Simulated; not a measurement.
A plane-wave DFT run (scalar-relativistic PAW potentials unless the input names others): input and command.

```yaml
crystal:
  lattice:
    - [3.6350197006, 0.0, 0.0]
    - [-1.8175098503, 3.148019404, 0.0]
    - [0.0, 0.0, 11.4454908644]
  atoms:
    - { symbol: Zr, position: [-0.0550203345, 0.0, 0.0] }
    - { symbol: Zr, position: [0.0550203345, 0.0, 0.5] }
    - { symbol: S, position: [0.2818240069, 0.6666666667, 0.1276226942] }
    - { symbol: S, position: [0.3848426598, 0.6666666667, 0.6276226942] }
    - { symbol: S, position: [0.7181759931, 0.3333333333, 0.3723773058] }
    - { symbol: S, position: [0.6151573402, 0.3333333333, 0.8723773058] }
basis:
  ecutwfc: 420
kpoints:
  mp_grid: { grid: [12, 12, 4] }
hamiltonian:
  xc: pbe
  dispersion: d3bj
scf:
  occupations: { method: fixed }
  max_iter: 100
output:
  forces: true
  eigenvalues: true
  stress: true
```

```bash
dft run input.yaml --threads 2 --pin off --max-ram 5120MiB --backend cpu --events-out ev --progress --plain --runs-dir out
```

Abridged log:
```
Basis set: ecut = 420 eV, 2499 PW (Γ), exchange–correlation on 50×50×160 points (8 copies of the dense FFT grid, shifted against one another)
Bands: 30, of which v1, the nominal top of the filled ones, is band 24 counted from 1 (23 counted from 0)
Symmetry: 4 space group operations
k-points: 164 of 576
SCF iter   1: F=—  HF=-11987.317565 eV  |F-HF|=—  |Δ(HF+E_count)|=         —  Δρ=1.38e-3  dr2=3.02e-3  ethr=1.77e-3  ⟨swp⟩=4.8  Hψ=18958  notcnv=0  defer=597
SCF iter   2: F=—  HF=-11987.315742 eV  |F-HF|=—  |Δ(HF+E_count)|=   1.82e-3  Δρ=7.33e-4  dr2=7.33e-4  ethr=6.28e-6  ⟨swp⟩=2.0  Hψ=10496  notcnv=0  defer=653
SCF iter   3: F=—  HF=-11987.316041 eV  |F-HF|=—  |Δ(HF+E_count)|=   2.99e-4  Δρ=1.33e-4  dr2=2.16e-5  ethr=1.53e-6  ⟨swp⟩=2.0  Hψ=7048  notcnv=0  defer=492
automatic band count: iteration 3 solves 29 bands in place of 30: the levels show a gap, and the empty bands left out lie too high to hold charge; the band table lists the bands solved (type scf.n_extra_bands for more)
SCF iter   4: F=—  HF=-11987.316095 eV  |F-HF|=—  |Δ(HF+E_count)|=   5.43e-5  Δρ=3.99e-5  dr2=3.21e-6  ethr=4.49e-8  ⟨swp⟩=2.0  Hψ=7185  notcnv=0  defer=172
SCF iter   5: F=—  HF=-11987.316097 eV  |F-HF|=—  |Δ(HF+E_count)|=   1.70e-6  Δρ=1.32e-5  dr2=4.13e-7  ethr=6.68e-9  ⟨swp⟩=2.0  Hψ=6565  notcnv=0  defer=172
SCF iter   6: F=—  HF=-11987.316097 eV  |F-HF|=—  |Δ(HF+E_count)|=   2.31e-7  Δρ=6.82e-6  dr2=1.24e-7  ethr=2.08e-10  ⟨swp⟩=9.5  Hψ=21928  notcnv=0
SCF iter   7: F=-11987.316097 eV  HF=-11987.316097 eV  |F-HF|=6.40e-9  |Δ(HF+E_count)|=   1.08e-8  Δρ=1.36e-6  dr2=3.44e-9  ethr=2.08e-10  ⟨swp⟩=4.0  Hψ=15229  notcnv=0
SCF 1 converged in 7 iterations: F = -11987.316097 eV  dr2 = 3.44e-9
SCF converged after 7 iterations
Free energy (F): -11987.316097 eV
Harris-Foulkes:  -11987.316097 eV  (|F-HF|=6.40e-9)
Internal energy: -11987.316097 eV  (E = F + TS)
E sigma→0 (E₀):  -11987.316097 eV
Fermi energy:    7.810268 eV
  E_disp       = -2.178457  (pairwise vdW)
--- Forces (eV/Å), atoms counted from 1 ---
  atom   1  Zr     0.06997067     0.00000000     0.00000000
  atom   2  Zr    -0.06997067     0.00000000     0.00000000
  atom   3  S      0.02055817     0.00726662    -0.02843721
  atom   4  S     -0.02055817     0.00726662    -0.02843721
  atom   5  S     -0.02055817    -0.00726662     0.02843721
  atom   6  S      0.02055817    -0.00726662     0.02843721
--- Stress (GPa, compression-positive) ---
       -0.041248       0.000000       0.000000
        0.000000      -0.016358      -0.115644
        0.000000      -0.115644       0.193241
  P = ⅓ Tr σ = 0.0452 GPa (0.452 kbar)
```

One setting here is unusual or wrong in general: fixed occupations typed without regard to the gap (scf.occupations: {"method": "gaussian", "width": 0.05} → {"method": "fixed"}). For this cell it did little harm to the result: the run converged in 7 SCF iterations (reference: 6) with an energy at zero smearing within 0.01 meV/atom of the reference's, pressure 0.05 GPa, largest force 0.070 eV/Å, gap on the mesh 0.62 eV. A reference run from the same start on usual settings converged with pressure 0.05 GPa, largest force 0.070 eV/Å, gap on the mesh 0.62 eV.

Time: 18 s on 2 threads of AMD EPYC 7R43 64-Core Processor (Zen 3) (shared host), peak memory 0.75 GiB.